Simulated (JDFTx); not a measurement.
Crystal: HgI2.

```xyz
6
Lattice="2.3668 -3.7041 0.0000 2.3668 3.7041 0.0000 0.0000 0.0000 13.9430" Properties=species:S:1:pos:R:3 pbc="T T T"
Hg    2.3668    1.1750    7.0259
Hg    2.3668   -1.1750    0.0544
I     2.3668   -0.6897    5.1742
I     2.3668    0.6897   12.1457
I     2.3668    3.0418    8.8789
I     2.3668   -3.0418    1.9074
```

| Item | Value |
| --- | --- |
| Program | JDFTx 1.7.0 (patched build) |
| Task | relaxation of cell and atoms |
| Functional | PBEsol |
| Potentials or basis | PseudoDojo-SR-PBEsol-0.4.1-standard with smoothed tails |
| Cutoff | 952 eV |
| Density cutoff | 7619 eV |
| k mesh | 3 × 3 × 1 |
| Occupations | fermi-dirac, width 0.05 eV |
| Spin | no spin polarisation |

At the start: pressure 0.2 GPa; volume 40.75 Å³/atom.

**Question.** How do energy, volume and symmetry change on relaxing?

**Answer.** Over 29 steps the energy falls by 5.3 meV/atom and the volume is 40.09 Å³/atom (-1.6 %); space group Cmc2_1 (No. 36, to 0.05 Å).

The path:
| step | energy change (eV) | largest force (eV/Å) | pressure (GPa) | volume (Å³) |
| --- | --- | --- | --- | --- |
| 1 | 0.0000 | 0.0971 | 0.17 | 244.48 |
| 2 | -0.0014 | 0.0768 | 0.11 | 244.63 |
| 3 | -0.0061 | 0.0545 | -0.03 | 244.99 |
| 4 | -0.0123 | 0.0698 | -0.07 | 245.04 |
| 5 | -0.0189 | 0.0318 | -0.10 | 244.91 |
| 6 | -0.0211 | 0.0254 | -0.05 | 244.43 |
| 7 | -0.0230 | 0.0325 | -0.03 | 243.96 |
| 8 | -0.0238 | 0.1454 | 0.34 | 240.69 |
| 9 | -0.0233 | 0.1545 | 0.37 | 240.53 |
| 10 | -0.0245 | 0.1354 | 0.32 | 240.63 |
| 11 | -0.0285 | 0.0368 | 0.03 | 241.21 |
| 12 | -0.0289 | 0.0243 | -0.02 | 241.22 |
| 13 | -0.0293 | 0.0118 | -0.06 | 241.13 |
| 14 | -0.0296 | 0.0084 | -0.03 | 240.91 |
| 15 | -0.0304 | 0.0148 | 0.01 | 240.25 |
| 16 | -0.0310 | 0.0148 | 0.04 | 239.89 |
| 17 | -0.0311 | 0.0324 | 0.02 | 239.32 |
| 18 | -0.0316 | 0.0109 | 0.00 | 239.89 |
| 19 | -0.0316 | 0.0066 | 0.00 | 240.04 |
| 20 | -0.0316 | 0.0042 | 0.00 | 240.24 |
| 21 | -0.0317 | 0.0055 | 0.01 | 240.28 |
| 22 | -0.0318 | 0.0075 | 0.02 | 240.29 |
| 23 | -0.0319 | 0.0068 | 0.01 | 240.41 |
| 24 | -0.0319 | 0.0182 | 0.05 | 240.31 |
| 25 | -0.0319 | 0.0180 | 0.05 | 240.31 |
| 26 | -0.0319 | 0.0120 | 0.03 | 240.36 |
| 27 | -0.0320 | 0.0049 | 0.01 | 240.43 |
| 28 | -0.0320 | 0.0037 | 0.00 | 240.46 |
| 29 | -0.0320 | 0.0056 | -0.01 | 240.52 |

Final structure:
```cif
data_structure
_symmetry_space_group_name_H-M 'P 1'
_symmetry_Int_Tables_number 1
_cell_length_a 4.4618
_cell_length_b 4.4618
_cell_length_c 13.1936
_cell_angle_alpha 90.000
_cell_angle_beta 90.000
_cell_angle_gamma 113.692
_cell_volume 240.52
loop_
_atom_site_label
_atom_site_type_symbol
_atom_site_fract_x
_atom_site_fract_y
_atom_site_fract_z
_atom_site_occupancy
Hg1 Hg 0.34792 0.65208 0.50371 1
Hg2 Hg 0.65208 0.34792 0.00371 1
I1 I 0.61178 0.38822 0.36992 1
I2 I 0.38822 0.61178 0.86992 1
I3 I 0.08453 0.91547 0.63817 1
I4 I 0.91547 0.08453 0.13817 1
```

Caveat: the k mesh is coarse (spacing up to 0.53 Å⁻¹), so the values aren't converged; this functional lacks dispersion, which binds the layers, so the pressure and a relaxed spacing across them are unreliable.

Timing: the PBEsol cell relaxation behind this (6 atoms in its input) took 23 min of wall time on 2 threads of Intel Xeon Platinum 8488C (Sapphire Rapids). The command was `jdftx -c 2 -i HgI2.in -o HgI2.out`. The host was shared with other jobs.
